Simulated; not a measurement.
# TiRu: bands on a fine mesh, and optics

What do the bands imply for light and for carriers? Levels are solved on a fine mesh after the ground state. Runs: cell and atoms relaxed (PAW); reference run (PAW and LAPW).

Computed with an electronic-structure code (DFT LDA, frozen-core PAW and all-electron LAPW, scalar-relativistic unless said, unless a step's input says otherwise).

### Step 1. The starting structure

Symmetry: Pm-3m, No. 221, cubic system. Conventional cell: a = 3.067 Å, b = 3.067 Å, c = 3.067 Å, α = 90.00°, β = 90.00°, γ = 90.00°. Around Ti (site symmetry m-3m) lie 8 Ru at 2.66 Å. Ru (site symmetry m-3m) is surrounded by 8 Ti at 2.66 Å.

Structure file:

```
CELL_PARAMETERS angstrom
3.06700 0.00000 0.00000
0.00000 3.06700 0.00000
0.00000 0.00000 3.06700
ATOMIC_POSITIONS crystal
Ti 0.50000 0.50000 0.50000
Ru 0.00000 0.00000 0.00000
```

Cartesian axes are those of the input's lattice vectors. The structure goes back to a database entry.

### Step 2. Cell and atoms relaxed, PAW

Contents of input.yaml:

```yaml
crystal:
  lattice:
    - [3.067, 0.0, 0.0]
    - [0.0, 3.067, 0.0]
    - [0.0, 0.0, 3.067]
  atoms:
    - { symbol: Ti, position: [0.5, 0.5, 0.5] }
    - { symbol: Ru, position: [0.0, 0.0, 0.0] }
kpoints:
  mp_grid: { grid: [14, 14, 14] }
scf:
  occupations: { method: fermi_dirac, width: 0.1 }
hamiltonian:
  xc: lda
  pseudopotentials: { kind: paw }
relax:
  f_tol: 0.002
  max_steps: 80
  cell: {}
output:
  forces: true
  stress: true
  write_density: true
  write_potential: true
  elf: true
  volumetric_format: npy
```

Started as:

```console
$ dft run input.yaml --threads 1 --pin off --max-ram 3072MiB --backend cpu --events-out ev --progress --plain --runs-dir out
```

Standard output:

```text
Engine: dft
Pseudopotentials: kind: paw
Pseudopotential: Ti, paw, valence charge 12, recommended cutoff 420 eV (normal), Ti.paw
Pseudopotential: Ru, paw, valence charge 16, recommended cutoff 420 eV (normal), Ru.paw
Functional definition: SPW92
  exchange = slater_x
  correlation = pw_c
Crystal: 2 atoms, lattice volume = 28.850 Å³
Basis set: ecut = 420 eV, 587 PW (Γ)
Bands: 18, of which v1, the nominal top of the filled ones, is band 14 counted from 1 (13 counted from 0)
Symmetry: 48 space group operations
Space group: Pm-3m (ITA 221), of the structure as read, at distance tolerance 3.1e-5 Å
k-points: 120 of 2744
Non-local potential: Ti, projectors of the file, l = 0: 3, l = 1: 2, l = 2: 3, l = 3: 1
Non-local potential: Ru, projectors of the file, l = 0: 3, l = 1: 2, l = 2: 2, l = 3: 1
PAW form: soft (Blöchl's): semilocal exchange-correlation on the pseudo side does not see the compensation charge
PAW frozen core: Ti, regenerated for the run's functional, and the local potential with it (the file was generated under x = pbe(κ = 0.804, μ = 0.2195149727645171), c = pbe(β = 0.06672455060314922))
PAW frozen core: Ru, regenerated for the run's functional, and the local potential with it (the file was generated under x = pbe(κ = 0.804, μ = 0.2195149727645171), c = pbe(β = 0.06672455060314922))
PAW one-centre angular grid: Ti, 590 points (default); XC on 64 Gauss nodes
PAW one-centre angular grid: Ru, 590 points (default); XC on 64 Gauss nodes
Initial density: superposition of atomic densities (neutral atoms: chi_scale 0, normalization atom), corrected by the library's trained network
Initial wavefunctions: pseudopotential atomic-orbital guess
Functional: x = slater, c = lda
SCF iter   1: F=—  HF=-8210.104870 eV  |F-HF|=—  |Δ(HF+E_count)|=         —  Δρ=1.18e-2  dr2=6.28e-2  ethr=1.77e-3  ⟨swp⟩=4.8  Hψ=8823  notcnv=0
preconditioner: auto → none  [metal: Δε(μ)=0.040 eV  Ē_g=4.384 eV  σ=0.100 eV  W_gap=0.10  n_scr=6 (ndim 8)  ℏωp=23.9 eV  f_vac=0.000  D(μ)=0.54/eV (n_scr^D=0)  sad-step TF]
SCF iter   2: F=—  HF=-8210.101813 eV  |F-HF|=—  |Δ(HF+E_count)|=   3.06e-3  Δρ=8.30e-3  dr2=3.48e-2  ethr=2.24e-4  ⟨swp⟩=1.0  Hψ=3123  notcnv=0
SCF iter   3: F=—  HF=-8210.098686 eV  |F-HF|=—  |Δ(HF+E_count)|=   3.13e-3  Δρ=2.00e-3  dr2=1.43e-3  ethr=1.24e-4  ⟨swp⟩=1.7  Hψ=2250  notcnv=0
SCF iter   4: F=—  HF=-8210.098394 eV  |F-HF|=—  |Δ(HF+E_count)|=   2.91e-4  Δρ=3.76e-4  dr2=1.58e-5  ethr=5.10e-6  ⟨swp⟩=2.0  Hψ=3569  notcnv=0
SCF iter   5: F=—  HF=-8210.098405 eV  |F-HF|=—  |Δ(HF+E_count)|=   1.06e-5  Δρ=3.43e-5  dr2=2.09e-7  ethr=5.63e-8  ⟨swp⟩=2.0  Hψ=3694  notcnv=0
SCF iter   6: F=-8210.098405 eV  HF=-8210.098405 eV  |F-HF|=3.91e-10  |Δ(HF+E_count)|=   2.06e-8  Δρ=2.50e-6  dr2=9.10e-10  ethr=3.57e-10  ⟨swp⟩=6.8  Hψ=11734  notcnv=0
SCF 1 converged in 6 iterations: F = -8210.098405 eV  dr2 = 9.10e-10
relax step   1: F+E_penalty+E_count = -8210.09840500 eV  Δ(F+E_penalty+E_count) = +0.000e0 eV  max|allowed force component| = 7.034e-30 eV/Å  Δτ_max = 0.0000 Å  P = -10.187 GPa  Ω = 28.850 Å³  (6 SCF iters, dr2 threshold 1.00e-7 eV, accepted)
Crystal: 2 atoms, lattice volume = 26.506 Å³
Basis set: ecut = 420 eV, 485 PW (Γ)
Initial density: handed on by an earlier stage of this run
Initial wavefunctions: those handed on with the density
iter 1 solved again at ethr=1.09e-3 eV; its pass at ethr=3.10e-3 eV (dr2=3.04e-1 eV) is discarded
SCF iter   1: F=—  HF=-8210.137849 eV  |F-HF|=—  |Δ(HF+E_count)|=         —  Δρ=2.62e-2  dr2=3.04e-1  ethr=1.09e-3  ⟨swp⟩=1.0  Hψ=12073  notcnv=0
preconditioner: auto → none  [metal: Δε(μ)=0.021 eV  Ē_g=4.768 eV  σ=0.100 eV  W_gap=0.05  n_scr=6 (ndim 8)  ℏωp=25.0 eV  f_vac=0.000  D(μ)=0.60/eV (n_scr^D=0)]
SCF iter   2: F=—  HF=-8210.110736 eV  |F-HF|=—  |Δ(HF+E_count)|=   2.71e-2  Δρ=9.48e-3  dr2=3.77e-2  ethr=1.09e-3  ⟨swp⟩=1.9  Hψ=2618  notcnv=0
SCF iter   3: F=—  HF=-8210.106770 eV  |F-HF|=—  |Δ(HF+E_count)|=   3.97e-3  Δρ=2.12e-3  dr2=1.93e-3  ethr=1.34e-4  ⟨swp⟩=2.1  Hψ=2962  notcnv=0
SCF iter   4: F=—  HF=-8210.106551 eV  |F-HF|=—  |Δ(HF+E_count)|=   2.19e-4  Δρ=3.03e-4  dr2=1.15e-5  ethr=6.89e-6  ⟨swp⟩=2.0  Hψ=3611  notcnv=0
SCF iter   5: F=—  HF=-8210.106549 eV  |F-HF|=—  |Δ(HF+E_count)|=   1.56e-6  Δρ=3.07e-5  dr2=2.28e-7  ethr=4.12e-8  ⟨swp⟩=2.3  Hψ=3017  notcnv=0
SCF iter   6: F=-8210.106549 eV  HF=-8210.106549 eV  |F-HF|=3.91e-10  |Δ(HF+E_count)|=   4.64e-8  Δρ=3.58e-6  dr2=1.41e-9  ethr=7.14e-10  ⟨swp⟩=7.2  Hψ=12001  notcnv=0
SCF 2 converged in 6 iterations: F = -8210.106549 eV  dr2 = 1.41e-9
relax step   2: F+E_penalty+E_count = -8210.10654942 eV  Δ(F+E_penalty+E_count) = -8.144e-3 eV  max|allowed force component| = 5.456e-30 eV/Å  Δτ_max = 0.0000 Å  P = +10.701 GPa  Ω = 26.506 Å³  energy of the carried Pulay correction = +6.453e-4 eV  (6 SCF iters, dr2 threshold 2.00e-7 eV, accepted)
Crystal: 2 atoms, lattice volume = 27.657 Å³
Basis set: ecut = 420 eV, 515 PW (Γ)
iter 1 solved again at ethr=2.97e-4 eV; its pass at ethr=3.10e-3 eV (dr2=8.31e-2 eV) is discarded
SCF iter   1: F=—  HF=-8210.149526 eV  |F-HF|=—  |Δ(HF+E_count)|=         —  Δρ=1.36e-2  dr2=8.81e-2  ethr=2.97e-4  ⟨swp⟩=1.0  Hψ=12044  notcnv=0
preconditioner: auto → none  [metal: Δε(μ)=0.045 eV  Ē_g=4.675 eV  σ=0.100 eV  W_gap=0.11  n_scr=6 (ndim 8)  ℏωp=24.5 eV  f_vac=0.000  D(μ)=0.51/eV (n_scr^D=0)]
SCF iter   2: F=—  HF=-8210.141697 eV  |F-HF|=—  |Δ(HF+E_count)|=   7.83e-3  Δρ=4.70e-3  dr2=9.94e-3  ethr=2.97e-4  ⟨swp⟩=1.4  Hψ=2214  notcnv=0
SCF iter   3: F=—  HF=-8210.140666 eV  |F-HF|=—  |Δ(HF+E_count)|=   1.03e-3  Δρ=1.00e-3  dr2=4.31e-4  ethr=3.55e-5  ⟨swp⟩=2.0  Hψ=2371  notcnv=0
SCF iter   4: F=—  HF=-8210.140614 eV  |F-HF|=—  |Δ(HF+E_count)|=   5.15e-5  Δρ=1.61e-4  dr2=2.60e-6  ethr=1.54e-6  ⟨swp⟩=2.0  Hψ=3649  notcnv=0
SCF iter   5: F=—  HF=-8210.140618 eV  |F-HF|=—  |Δ(HF+E_count)|=   3.73e-6  Δρ=1.92e-5  dr2=1.05e-7  ethr=9.27e-9  ⟨swp⟩=2.2  Hψ=3736  notcnv=0
SCF iter   6: F=-8210.140618 eV  HF=-8210.140618 eV  |F-HF|=5.31e-9  |Δ(HF+E_count)|=   2.87e-9  Δρ=3.69e-6  dr2=5.65e-9  ethr=3.75e-10  ⟨swp⟩=5.5  Hψ=12101  notcnv=0
SCF 3 converged in 6 iterations: F = -8210.140618 eV  dr2 = 5.65e-9
relax step   3: F+E_penalty+E_count = -8210.14061792 eV  Δ(F+E_penalty+E_count) = -3.407e-2 eV  max|allowed force component| = 3.944e-30 eV/Å  Δτ_max = 0.0000 Å  P = -0.713 GPa  Ω = 27.657 Å³  energy of the carried Pulay correction = +3.217e-4 eV  (6 SCF iters, dr2 threshold 2.00e-7 eV, accepted)
Crystal: 2 atoms, lattice volume = 27.578 Å³
iter 1 solved again at ethr=1.43e-6 eV; its pass at ethr=3.10e-3 eV (dr2=4.01e-4 eV) is discarded
SCF iter   1: F=—  HF=-8210.140856 eV  |F-HF|=—  |Δ(HF+E_count)|=         —  Δρ=9.14e-4  dr2=3.93e-4  ethr=1.43e-6  ⟨swp⟩=2.0  Hψ=10027  notcnv=0
preconditioner: auto → none  [metal: Δε(μ)=0.079 eV  Ē_g=4.637 eV  σ=0.100 eV  W_gap=0.19  n_scr=6 (ndim 8)  ℏωp=24.5 eV  f_vac=0.000  D(μ)=0.54/eV (n_scr^D=0)]
SCF iter   2: F=—  HF=-8210.140825 eV  |F-HF|=—  |Δ(HF+E_count)|=   3.11e-5  Δρ=3.18e-4  dr2=4.54e-5  ethr=1.40e-6  ⟨swp⟩=1.4  Hψ=2206  notcnv=0
SCF iter   3: F=—  HF=-8210.140818 eV  |F-HF|=—  |Δ(HF+E_count)|=   7.12e-6  Δρ=6.97e-5  dr2=2.15e-6  ethr=1.62e-7  ⟨swp⟩=2.0  Hψ=2358  notcnv=0
iter 4 did not close the SCF: its close was put off for the readings that it lacked (scf_convergence_deferred on its scf_iter line)
SCF iter   4: F=-8210.140817 eV  HF=-8210.140817 eV  |F-HF|=1.27e-11  |Δ(HF+E_count)|=   2.22e-7  Δρ=1.08e-5  dr2=1.30e-8  ethr=7.68e-9  ⟨swp⟩=2.3  Hψ=2671  notcnv=0
iter 5 did not close the SCF: its close was put off for the readings that it lacked (scf_convergence_deferred on its scf_iter line)
SCF iter   5: F=-8210.140817 eV  HF=-8210.140817 eV  |F-HF|=1.64e-10  |Δ(HF+E_count)|=  7.29e-10  Δρ=1.26e-6  dr2=2.28e-10  ethr=4.63e-11  ⟨swp⟩=2.0  Hψ=3708  notcnv=0
SCF iter   6: F=-8210.140817 eV  HF=-8210.140817 eV  |F-HF|=2.36e-11  |Δ(HF+E_count)|=  4.37e-11  Δρ=2.98e-7  dr2=2.80e-11  ethr=1.00e-12  ⟨swp⟩=3.6  Hψ=10071  notcnv=0
SCF 4 converged in 6 iterations: F = -8210.140817 eV  dr2 = 2.80e-11
relax step   4: F+E_penalty+E_count = -8210.14081728 eV  Δ(F+E_penalty+E_count) = -1.994e-4 eV  max|allowed force component| = 2.853e-29 eV/Å  Δτ_max = 0.0000 Å  P = -0.007 GPa  Ω = 27.578 Å³  energy of the carried Pulay correction = +3.434e-4 eV  (6 SCF iters, dr2 threshold 2.00e-7 eV, accepted)
Initial wavefunctions: pseudopotential atomic-orbital guess (no wavefunctions were taken with the density)
iter 1 solved again at ethr=4.42e-9 eV; its pass at ethr=3.10e-3 eV (dr2=1.24e-6 eV) is discarded
SCF iter   1: F=—  HF=-8210.140530 eV  |F-HF|=—  |Δ(HF+E_count)|=         —  Δρ=4.53e-5  dr2=6.27e-8  ethr=4.42e-9  ⟨swp⟩=3.1  Hψ=15624  notcnv=0
preconditioner: auto → none  [metal: Δε(μ)=0.079 eV  Ē_g=4.640 eV  σ=0.100 eV  W_gap=0.19  n_scr=6 (ndim 8)  ℏωp=24.5 eV  f_vac=0.000  D(μ)=0.54/eV (n_scr^D=0)]
SCF iter   2: F=—  HF=-8210.140530 eV  |F-HF|=—  |Δ(HF+E_count)|=   6.30e-8  Δρ=2.29e-5  dr2=2.30e-8  ethr=2.24e-10  ⟨swp⟩=2.0  Hψ=3684  notcnv=0
SCF iter   3: F=—  HF=-8210.140531 eV  |F-HF|=—  |Δ(HF+E_count)|=   2.76e-8  Δρ=1.61e-6  dr2=5.23e-10  ethr=8.20e-11  ⟨swp⟩=3.0  Hψ=3941  notcnv=0
SCF iter   4: F=—  HF=-8210.140531 eV  |F-HF|=—  |Δ(HF+E_count)|=  1.53e-10  Δρ=7.24e-7  dr2=1.44e-10  ethr=1.87e-12  ⟨swp⟩=2.0  Hψ=3835  notcnv=0
iter 5 did not close the SCF: its close was put off for the readings that it lacked (scf_convergence_deferred on its scf_iter line)
SCF iter   5: F=-8210.140531 eV  HF=-8210.140531 eV  |F-HF|=1.82e-12  |Δ(HF+E_count)|=  3.27e-11  Δρ=1.07e-7  dr2=1.40e-12  ethr=1.00e-12  ⟨swp⟩=2.1  Hψ=2880  notcnv=0
SCF iter   6: F=-8210.140531 eV  HF=-8210.140531 eV  |F-HF|=3.64e-12  |Δ(HF+E_count)|=    0.00e0  Δρ=7.24e-9  dr2=3.98e-15  ethr=1.00e-12  ⟨swp⟩=3.0  Hψ=8119  notcnv=0
SCF 5 converged in 6 iterations: F = -8210.140531 eV  dr2 = 3.98e-15
relax step   5: F+E_penalty+E_count = -8210.14053051 eV  Δ(F+E_penalty+E_count) = +2.868e-4 eV  max|allowed force component| = 1.407e-29 eV/Å  Δτ_max = 0.0000 Å  P = -0.017 GPa  Ω = 27.578 Å³  stress off target by 1.72e-2 GPa  SCF on the basis re-selected at this cell (its energy is not comparable with the rows above)  (6 SCF iters)
basis re-selected at this cell: Δ(F+E_penalty+E_count) = +2.868e-4 eV, ΔP = -0.010 GPa vs the last step (what re-selecting the basis moved, of the pressure what is left beyond the Pulay correction that the steps carried, after the strain that the cell walked since its last selection, with what the two solves' SCF thresholds leave and, on support functions, any second-order correction that the steps lacked; it is no measure of the basis error at this ecutwfc). This SCF's stress stands 1.72e-2 GPa from its target on what of the cell is left free (relax.cell.stress_tol is 5.00e-2 GPa) and its largest allowed force component is 1.41e-29 eV/Å (relax.f_tol is 2.00e-3 eV/Å): within both
SCF converged after 6 iterations
Free energy (F): -8210.140531 eV
Harris-Foulkes:  -8210.140531 eV  (|F-HF|=3.64e-12)
Internal energy: -8210.122334 eV  (E = F + TS)
E sigma→0 (E₀):  -8210.131432 eV
Entropy (-TS):   -0.018197 eV (-9.098 meV/atom)
Fermi energy:    20.039029 eV
--- Per-component energies (eV) ---
  E_band       = -187.333625
  E_kinetic    = 792.092273
  E_local      = -2011.546212  (includes V_loc(G=0)·N_el)
  E_nonlocal   = 359.246877
  E_hartree    = 716.540705
  E_xc         = -288.590662
  E_vxc        = -363.675998  (∫ρ·V_xc dr)
  E_paw        = -4340.355382  (= ΣΔE_a)
  E_vpaw       = -396.531878  (= ΣTr[D̂ρ^β])
  E_aug_tail   = -0.000097  (compensation charges beyond the density's cutoff)
  E_ewald      = -3438.407470
  E_core_change = 0.897635  (= ΣΔE_core)
  E_smearing   = -0.018197  (= −TS)
  E_closure    = 0.000000  (closes the sum)
  Σ components = -8210.140531   (vs F -8210.140531, Δ=0.00e0)
--- Forces (eV/Å), atoms counted from 1 ---
  atom   1  Ti     0.00000000     0.00000000     0.00000000
  atom   2  Ru     0.00000000     0.00000000    -0.00000000
  max |Σ_I F_I| component: 3.08e-29 eV/Å
--- Stress (GPa, compression-positive) ---
       -0.017228       0.000000       0.000000
        0.000000      -0.017228      -0.000000
        0.000000      -0.000000      -0.017228
  P = ⅓ Tr σ = -0.0172 GPa (-0.172 kbar)
--- Band table (eV; the first three rows and the last of 120) ---
  k-point 0: bands = ["-52.5594", "-36.4329", "-22.5660", "-22.5660", "-22.5660", "-12.8650", "-12.8650", "-12.8650", "12.6714", "14.7467", "14.7467", "18.4462", "18.4462", "18.4462", "21.5935", "21.5935", "23.4763", "23.4763"]
  k-point 1: bands = ["-52.5587", "-36.4319", "-22.5739", "-22.5647", "-22.5647", "-12.8805", "-12.8654", "-12.8654", "12.7830", "14.7998", "14.8327", "18.4289", "18.4289", "18.4834", "21.4879", "21.6315", "23.2687", "23.2687"]
  k-point 2: bands = ["-52.5566", "-36.4292", "-22.5962", "-22.5612", "-22.5612", "-12.9237", "-12.8663", "-12.8663", "13.1076", "14.9565", "15.0795", "18.3831", "18.3831", "18.5921", "21.1861", "21.7386", "22.7602", "22.7602"]
  k-point 119: bands = ["-52.5172", "-36.3516", "-22.7026", "-22.7026", "-22.7026", "-13.1161", "-13.1161", "-13.1161", "16.4511", "16.4511", "16.4511", "18.5082", "18.5082", "18.5082", "20.6370", "20.6370", "23.0711", "23.0711"]
--- Relaxed structure (4 steps of the walk, 4 accepted, 1 SCFs on fresh bases) ---
  F+E_penalty+E_count = -8210.14053051 eV   max|allowed force component| = 1.407e-29 eV/Å   (the final SCF, on the basis selected at the relaxed cell)
  cell:  # Å, volume = 27.5783 Å³
    - [3.0212688978424773, -5.055566104016494e-34, -6.339519400274651e-34]
    - [-1.548768663611402e-33, 3.0212688978424773, 0.0]
    - [-5.055566104016494e-34, 0.0, 3.0212688978424773]
  atoms:
    - { symbol: Ti, position: [0.49999999999999994, 0.49999999999999994, 0.49999999999999994] }
    - { symbol: Ru, position: [-6.541170607964362e-37, -2.2894097127200038e-36, 1.3082341215542031e-36] }
```

Wall time 12 s (1 thread of Intel Xeon Platinum 8488C (Sapphire Rapids), shared host); peak memory 0.42 GiB.

The steps of the relaxation:

```csv
step,energy from step 1 (eV/cell),largest force component (eV/Å),pressure (GPa),volume (Å³)
1,0.0000,0.0000,-10.19,28.85
2,-0.0081,0.0000,10.70,26.51
3,-0.0422,0.0000,-0.71,27.66
4,-0.0424,0.0000,-0.01,27.58
5,-0.0421,0.0000,-0.02,27.58
```

Step 1 is the start. Step 5 repeats the geometry before on a plane-wave basis chosen anew for that cell, so the energy can jump there without any move; the table keeps such jumps.

| input's cell | before | after | change |
| --- | --- | --- | --- |
| a (Å) | 3.067 | 3.021 | -1.5 % |
| b (Å) | 3.067 | 3.021 | -1.5 % |
| c (Å) | 3.067 | 3.021 | -1.5 % |
| volume (Å³/atom) | 14.42 | 13.79 | -4.4 % |

(Part 1 of 2 ends here.)
